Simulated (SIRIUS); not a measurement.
# TiRh (Pm-3m) in SIRIUS: convergence with k mesh, part 2 of 2

SIRIUS 7.12.0. Earlier steps stand in the parts before.

## 7. With k mesh 9 × 9 × 9

File sirius.json:

```json
{
  "control": {
    "processing_unit": "cpu",
    "std_evp_solver_name": "lapack",
    "gen_evp_solver_name": "lapack",
    "verbosity": 2,
    "print_forces": true,
    "ortho_rf": true,
    "use_second_variation": true,
    "rmt_max": 3.0,
    "num_bands_to_print": 24,
    "save_wf": true
  },
  "parameters": {
    "electronic_structure_method": "full_potential_lapwlo",
    "xc_functionals": ["XC_GGA_X_PBE", "XC_GGA_C_PBE"],
    "core_relativity": "dirac",
    "valence_relativity": "iora",
    "num_fv_states": 26,
    "smearing": "fermi_dirac",
    "smearing_width": 0.0018374661,
    "pw_cutoff": 20,
    "gk_cutoff": 3.67,
    "lmax_apw": 11,
    "lmax_rho": 8,
    "lmax_pot": 8,
    "num_mag_dims": 0,
    "auto_rmt": 0,
    "ngridk": [9, 9, 9],
    "shiftk": [0, 0, 0],
    "num_dft_iter": 80,
    "energy_tol": 1e-07,
    "density_tol": 1e-05,
    "use_symmetry": true
  },
  "settings": {"tol_ne": 1e-10},
  "iterative_solver": {"type": "exact"},
  "mixer": {"type": "anderson", "beta": 0.5, "max_history": 8},
  "unit_cell": {
    "lattice_vectors": [[5.8868786029, 0.0, 0.0], [0.0, 5.8868786029, 0.0], [0.0, 0.0, 5.8868786029]],
    "atom_types": ["Rh", "Ti"],
    "atom_files": {"Rh": "Rh.json", "Ti": "Ti.json"},
    "atoms": {"Rh": [[0.0, 0.0, 0.0]], "Ti": [[0.5, 0.5, 0.5]]}
  }
}
```

File Rh.json:

```json
{
  "name": "rhodium",
  "symbol": "Rh",
  "number": 45,
  "mass": 102.9055,
  "rmin": 1e-06,
  "rmt": 2.54,
  "nrmt": 800,
  "rinf": 15.89,
  "core": "1s2s2p3s3p3d",
  "valence": [
    {"basis": [{"enu": 0.14, "dme": 0, "n": 0, "auto": 0}, {"enu": 0.14, "dme": 1, "n": 0, "auto": 0}]},
    {"l": 0, "n": 1, "basis": [{"enu": 0.24, "dme": 0, "n": 0, "auto": 0}]},
    {"l": 1, "n": 2, "basis": [{"enu": 0.24, "dme": 0, "n": 0, "auto": 0}]},
    {"l": 2, "n": 3, "basis": [{"enu": 0.24, "dme": 0, "n": 0, "auto": 0}]},
    {"l": 3, "n": 4, "basis": [{"enu": 0.24, "dme": 0, "n": 0, "auto": 0}]}
  ],
  "lo": [
    {"l": 0, "basis": [{"enu": 0.24, "dme": 0, "n": 0, "auto": 0}, {"enu": 0.24, "dme": 1, "n": 0, "auto": 0}]},
    {
      "l": 0,
      "basis": [{"enu": -2.6164, "dme": 0, "n": 4, "auto": 1}, {"enu": -2.6164, "dme": 1, "n": 4, "auto": 1}]
    },
    {
      "l": 0,
      "basis": [{"enu": -2.6164, "dme": 1, "n": 4, "auto": 1}, {"enu": 0.24, "dme": 0, "n": 0, "auto": 0}]
    },
    {"l": 0, "basis": [{"enu": 0.24, "dme": 0, "n": 0, "auto": 0}, {"enu": 2.72, "dme": 0, "n": 0, "auto": 0}]},
    {"l": 1, "basis": [{"enu": 0.24, "dme": 0, "n": 0, "auto": 0}, {"enu": 0.24, "dme": 1, "n": 0, "auto": 0}]},
    {
      "l": 1,
      "basis": [{"enu": -1.4462, "dme": 0, "n": 4, "auto": 1}, {"enu": -1.4462, "dme": 1, "n": 4, "auto": 1}]
    },
    {
      "l": 1,
      "basis": [{"enu": -1.4462, "dme": 1, "n": 4, "auto": 1}, {"enu": 0.24, "dme": 0, "n": 0, "auto": 0}]
    },
    {"l": 1, "basis": [{"enu": 0.24, "dme": 0, "n": 0, "auto": 0}, {"enu": 3.092, "dme": 0, "n": 0, "auto": 0}]},
    {"l": 2, "basis": [{"enu": 0.24, "dme": 0, "n": 0, "auto": 0}, {"enu": 0.24, "dme": 1, "n": 0, "auto": 0}]},
    {"l": 2, "basis": [{"enu": 0.24, "dme": 1, "n": 0, "auto": 0}, {"enu": 0.24, "dme": 2, "n": 0, "auto": 0}]},
    {"l": 2, "basis": [{"enu": 0.24, "dme": 0, "n": 0, "auto": 0}, {"enu": 2.658, "dme": 0, "n": 0, "auto": 0}]},
    {"l": 3, "basis": [{"enu": 0.24, "dme": 0, "n": 0, "auto": 0}, {"enu": 0.24, "dme": 1, "n": 0, "auto": 0}]},
    {"l": 3, "basis": [{"enu": 0.24, "dme": 0, "n": 0, "auto": 0}, {"enu": 2.937, "dme": 0, "n": 0, "auto": 0}]}
  ],
  "free_atom": [... radial grid and density of the free atom, the start of the SCF ...]
}
```

File Ti.json:

```json
{
  "name": "titanium",
  "symbol": "Ti",
  "number": 22,
  "mass": 47.867,
  "rmin": 1e-06,
  "rmt": 2.4,
  "nrmt": 800,
  "rinf": 17.51,
  "core": "1s2s2p",
  "valence": [
    {"basis": [{"enu": 0.14, "dme": 0, "n": 0, "auto": 0}, {"enu": 0.14, "dme": 1, "n": 0, "auto": 0}]},
    {"l": 0, "n": 1, "basis": [{"enu": 0.24, "dme": 0, "n": 0, "auto": 0}]},
    {"l": 1, "n": 2, "basis": [{"enu": 0.24, "dme": 0, "n": 0, "auto": 0}]},
    {"l": 2, "n": 3, "basis": [{"enu": 0.24, "dme": 0, "n": 0, "auto": 0}]},
    {"l": 3, "n": 4, "basis": [{"enu": 0.24, "dme": 0, "n": 0, "auto": 0}]}
  ],
  "lo": [
    {"l": 0, "basis": [{"enu": 0.24, "dme": 0, "n": 0, "auto": 0}, {"enu": 0.24, "dme": 1, "n": 0, "auto": 0}]},
    {
      "l": 0,
      "basis": [{"enu": -1.8803, "dme": 0, "n": 3, "auto": 1}, {"enu": -1.8803, "dme": 1, "n": 3, "auto": 1}]
    },
    {
      "l": 0,
      "basis": [{"enu": -1.8803, "dme": 1, "n": 3, "auto": 1}, {"enu": 0.24, "dme": 0, "n": 0, "auto": 0}]
    },
    {"l": 0, "basis": [{"enu": 0.24, "dme": 0, "n": 0, "auto": 0}, {"enu": 3.0178, "dme": 0, "n": 0, "auto": 0}]},
    {"l": 1, "basis": [{"enu": 0.24, "dme": 0, "n": 0, "auto": 0}, {"enu": 0.24, "dme": 1, "n": 0, "auto": 0}]},
    {
      "l": 1,
      "basis": [{"enu": -1.0203, "dme": 0, "n": 3, "auto": 1}, {"enu": -1.0203, "dme": 1, "n": 3, "auto": 1}]
    },
    {
      "l": 1,
      "basis": [{"enu": -1.0203, "dme": 1, "n": 3, "auto": 1}, {"enu": 0.24, "dme": 0, "n": 0, "auto": 0}]
    },
    {"l": 1, "basis": [{"enu": 0.24, "dme": 0, "n": 0, "auto": 0}, {"enu": 3.4344, "dme": 0, "n": 0, "auto": 0}]},
    {"l": 2, "basis": [{"enu": 0.24, "dme": 0, "n": 0, "auto": 0}, {"enu": 0.24, "dme": 1, "n": 0, "auto": 0}]},
    {"l": 2, "basis": [{"enu": 0.24, "dme": 1, "n": 0, "auto": 0}, {"enu": 0.24, "dme": 2, "n": 0, "auto": 0}]},
    {"l": 2, "basis": [{"enu": 0.24, "dme": 0, "n": 0, "auto": 0}, {"enu": 2.9483, "dme": 0, "n": 0, "auto": 0}]},
    {"l": 3, "basis": [{"enu": 0.24, "dme": 0, "n": 0, "auto": 0}, {"enu": 0.24, "dme": 1, "n": 0, "auto": 0}]},
    {"l": 3, "basis": [{"enu": 0.24, "dme": 0, "n": 0, "auto": 0}, {"enu": 3.2608, "dme": 0, "n": 0, "auto": 0}]}
  ],
  "free_atom": [... radial grid and density of the free atom, the start of the SCF ...]
}
```

File sirius_start.json:

```json
{
  "control": {
    "processing_unit": "cpu",
    "std_evp_solver_name": "lapack",
    "gen_evp_solver_name": "lapack",
    "verbosity": 1,
    "print_forces": false,
    "ortho_rf": true,
    "use_second_variation": true,
    "rmt_max": 3.0,
    "num_bands_to_print": 24,
    "save_wf": false
  },
  "parameters": {
    "electronic_structure_method": "full_potential_lapwlo",
    "xc_functionals": ["XC_LDA_X", "XC_LDA_C_PW"],
    "core_relativity": "dirac",
    "valence_relativity": "iora",
    "num_fv_states": 26,
    "smearing": "fermi_dirac",
    "smearing_width": 0.0055123983,
    "pw_cutoff": 20,
    "gk_cutoff": 2.93,
    "lmax_apw": 11,
    "lmax_rho": 8,
    "lmax_pot": 8,
    "num_mag_dims": 0,
    "auto_rmt": 0,
    "ngridk": [4, 4, 4],
    "shiftk": [0, 0, 0],
    "num_dft_iter": 30,
    "energy_tol": 0.01,
    "density_tol": 0.05,
    "use_symmetry": true
  },
  "settings": {"tol_ne": 1e-10},
  "iterative_solver": {"type": "exact"},
  "mixer": {"type": "anderson", "beta": 0.5, "max_history": 8},
  "unit_cell": {
    "lattice_vectors": [[5.8868786029, 0.0, 0.0], [0.0, 5.8868786029, 0.0], [0.0, 0.0, 5.8868786029]],
    "atom_types": ["Rh", "Ti"],
    "atom_files": {"Rh": "Rh.json", "Ti": "Ti.json"},
    "atoms": {"Rh": [[0.0, 0.0, 0.0]], "Ti": [[0.5, 0.5, 0.5]]}
  }
}
```

The run is started by

```bash
$ OMP_NUM_THREADS=1 sirius.scf --input=sirius_start.json --output=start.json
$ OMP_NUM_THREADS=1 sirius.scf --input=sirius.json --output=output.json --task=1
```

It took 72 s on 1 thread of Arm Neoverse V1, shared host; peak memory 0.43 GiB.

It converged, with:

- Free energy: -153448.8785 eV
- Band gap on the k mesh: none (metal or under the smearing width)
- All electrons inside the program's atomic spheres: Rh 44.05; Ti 20.37 (radii Rh 2.54, Ti 2.4 bohr)

## 8. With k mesh 11 × 11 × 11

sirius.json, as its differences from that of step 7:

```diff
@@ -28,3 +28,3 @@
     "auto_rmt": 0,
-    "ngridk": [9, 9, 9],
+    "ngridk": [11, 11, 11],
     "shiftk": [0, 0, 0],
```

Rh.json is that of step 7.

Ti.json is that of step 7.

sirius_start.json is that of step 7.

Potentials or basis: all-electron FP-LAPW, apw+lo standard.

The run is started by

```bash
$ OMP_NUM_THREADS=1 sirius.scf --input=sirius_start.json --output=start.json
$ OMP_NUM_THREADS=1 sirius.scf --input=sirius.json --output=output.json --task=1
```

The log of the run:

```text
[info] SIRIUS version : 7.12.0
[info] number of MPI ranks           : 1
[info] MPI grid                      : 1 1
[info] maximum number of OMP threads : 1
[fft] FFT context for density and potential
[fft] =====================================
[fft]   plane wave cutoff                     : 20
[fft]   grid size                             : 40 40 40   total : 64000
[fft]   grid limits                           : -19 20   -19 20   -19 20
[fft]   number of G-vectors within the cutoff : 27609
[fft]   number of G-shells                    : 755
[fft] FFT context for coarse grid
[fft] =====================================
[fft]   plane wave cutoff                     : 7.34
[fft]   grid size                             : 16 16 16   total : 4096
[fft]   grid limits                           : -7 8   -7 8   -7 8
[fft]   number of G-vectors within the cutoff : 1357
[fft]   number of G-shells                    : 55
[unit cell] lattice vectors
[unit cell]   a1 :       5.8868786029      0.0000000000      0.0000000000
[unit cell]   a2 :       0.0000000000      5.8868786029      0.0000000000
[unit cell]   a3 :       0.0000000000      0.0000000000      5.8868786029
[unit cell] reciprocal lattice vectors
[unit cell]   b1 :       1.0673203460      0.0000000000      0.0000000000
[unit cell]   b2 :       0.0000000000      1.0673203460      0.0000000000
[unit cell]   b3 :       0.0000000000      0.0000000000      1.0673203460
[unit cell] unit cell volume :       204.01177767 [a.u.^3]
[unit cell] 1/sqrt(omega)    :         0.07001198
[unit cell] MT volume        :       126.54780896 (62.03%)
[unit cell] IT volume        :        77.46396871 (37.97%)
[unit cell] number of atom types : 2
[unit cell] type id : 0 symbol : Rh mt_radius :   2.540000 num_atoms : 1
[unit cell] type id : 1 symbol : Ti mt_radius :   2.400000 num_atoms : 1
[unit cell] total number of atoms : 2
[unit cell] number of symmetry classes : 2
[unit cell] atom id  type id  class id             position                      vector_field
[unit cell] ------------------------------------------------------------------------------------------
[unit cell]      0        0        0      0.00000   0.00000   0.00000      0.00000   0.00000   0.00000
[unit cell]      1        1        1      0.50000   0.50000   0.50000      0.00000   0.00000   0.00000
[... 396 lines left out ...]
[diagonalize] ik:   54   -2.550315   -1.758332   -1.372051   -1.372046   -1.371514   -0.889702   -0.889688   -0.888656    0.193911    0.204636    0.204865    0.251751    0.287372    0.290940    0.327826    0.340183    0.430907    0.440068    0.590317    0.614418    0.649945    0.693089    0.718357    0.765973
[diagonalize] ik:   55   -2.550286   -1.758230   -1.371986   -1.371975   -1.371975   -0.889714   -0.889714   -0.889670    0.199932    0.202669    0.202669    0.281176    0.281176    0.284577    0.326137    0.326137    0.440480    0.440480    0.626380    0.658903    0.666605    0.666605    0.718714    0.718714
[generate_core_charge_density] atom class : 0
[generate_core_charge_density]   n,l,k : 1 0 1  energy :        -845.76806084
[generate_core_charge_density]   n,l,k : 2 0 1  energy :        -122.19108126
[generate_core_charge_density]   n,l,k : 2 1 1  energy :        -113.09757136
[generate_core_charge_density]   n,l,k : 2 1 2  energy :        -107.78237640
[generate_core_charge_density]   n,l,k : 3 0 1  energy :         -21.44848998
[generate_core_charge_density]   n,l,k : 3 1 1  energy :         -17.88976088
[generate_core_charge_density]   n,l,k : 3 1 2  energy :         -16.97517772
[generate_core_charge_density]   n,l,k : 3 2 2  energy :         -10.67667568
[generate_core_charge_density]   n,l,k : 3 2 3  energy :         -10.49627576
[generate_core_charge_density] atom class : 1
[generate_core_charge_density]   n,l,k : 1 0 1  energy :        -178.36806889
[... 28 lines left out ...]
[find] valence_eval_sum               :     -18.77225446
[find] core_eval_sum                  :   -3334.74960671
[find] kinetic energy                 :    5849.67982922
[find] enuc                           :   -6824.01140884
[find] <rho|V^{XC}>                   :    -235.91989506
[find] <rho|E^{XC}>                   :    -181.16884062
[find] <mag|B^{XC}>                   :       0.00000000
[find] <rho|V^{H}>                    :   -8967.28179535
[find] smearing (-TS)                 :      -0.00102127
[find] SCF correction                 :      -0.00000311
[find] Total energy                   :   -5639.14132102 (Ha),  -11278.28264204 (Ry)
[find] Free energy (E-TS)             :   -5639.14234229 (Ha),  -11278.28468459 (Ry)
[find] band gap (eV)                  :       0.00000000
[find] Efermi                         :       0.36353744
[find] iteration : 8, RMS (target) : 5.0043e-06 (1.0000e-05) , energy difference (target) : 3.4286e-08 (1.0000e-07)
[find] converged after 9 SCF iterations!
[find] Charges and magnetic moments
[find] --------------------------------------------------------------------------------
[find] atom      charge    core leakage
[find] --------------------------------------------------------------------------------
[find]    0   44.045993    1.981305e-08
[find]    1   20.366424    5.930493e-10
[find] total core leakage    : 2.04061011e-08
[find] interstitial charge   : 2.587580
[find] total charge          : 66.999997
[find] Energy
[find] --------------------------------------------------------------------------------
[find] valence_eval_sum               :     -18.77225446
[find] core_eval_sum                  :   -3334.74960671
[find] kinetic energy                 :    5849.67982922
[find] enuc                           :   -6824.01140884
[find] <rho|V^{XC}>                   :    -235.91989506
[find] <rho|E^{XC}>                   :    -181.16884062
[find] <mag|B^{XC}>                   :       0.00000000
[find] <rho|V^{H}>                    :   -8967.28179535
[find] smearing (-TS)                 :      -0.00102127
[find] SCF correction                 :      -0.00000311
[find] Total energy                   :   -5639.14132102 (Ha),  -11278.28264204 (Ry)
[find] Free energy (E-TS)             :   -5639.14234229 (Ha),  -11278.28468459 (Ry)
[find] band gap (eV)                  :       0.00000000
[find] Efermi                         :       0.36353744
[ground_state]
[ground_state] ==== total Forces in Ha/bohr =====
[ground_state] atom:    0, force:       0.0000000      0.0000000      0.0000000
[ground_state] atom:    1, force:       0.0000000      0.0000000      0.0000000
[ground_state] ==== contribution from density =====
[ground_state] atom:    0, force:       0.0000000      0.0000000      0.0000000
[ground_state] atom:    1, force:       0.0000000      0.0000000      0.0000000
[ground_state] ==== contribution from Hartree potential =====
[ground_state] atom:    0, force:       0.0000000      0.0000000      0.0000000
[ground_state] atom:    1, force:       0.0000000      0.0000000      0.0000000
[ground_state] ==== contribution from IBS =====
[ground_state] atom:    0, force:       0.0000000      0.0000000      0.0000000
[ground_state] atom:    1, force:       0.0000000      0.0000000      0.0000000
```

Wall time 85 s (1 thread of Arm Neoverse V1, shared host); peak memory 0.48 GiB.

Results:

```
Free energy                                       : -153448.8804 eV
Band gap on the k mesh                            : none (metal or under the smearing width)
All electrons inside the program's atomic spheres : Rh 44.05; Ti 20.37 (radii Rh 2.54, Ti 2.4 bohr)
```

## 9. Result

```tsv
k mesh	energy less the tightest run, at zero smearing (meV/atom)	SCF cycles	CPU time (s)	peak memory (GiB)
1 × 1 × 1	-3422.55	22	75	0.34
3 × 3 × 3	-118.06	11	53	0.34
4 × 4 × 4	26.11	11	63	0.36
5 × 5 × 5	-4.50	11	63	0.36
7 × 7 × 7	4.97	12	72	0.39
9 × 9 × 9	1.30	9	72	0.43
11 × 11 × 11	0.00	9	85	0.48
```

Not settled before the last step: the energy (to 1 meV/atom). Meshes of other sizes hit other points, so gaps and Fermi surfaces needn't settle smoothly. The tightest run that finished is the yardstick and may itself not be fully converged.
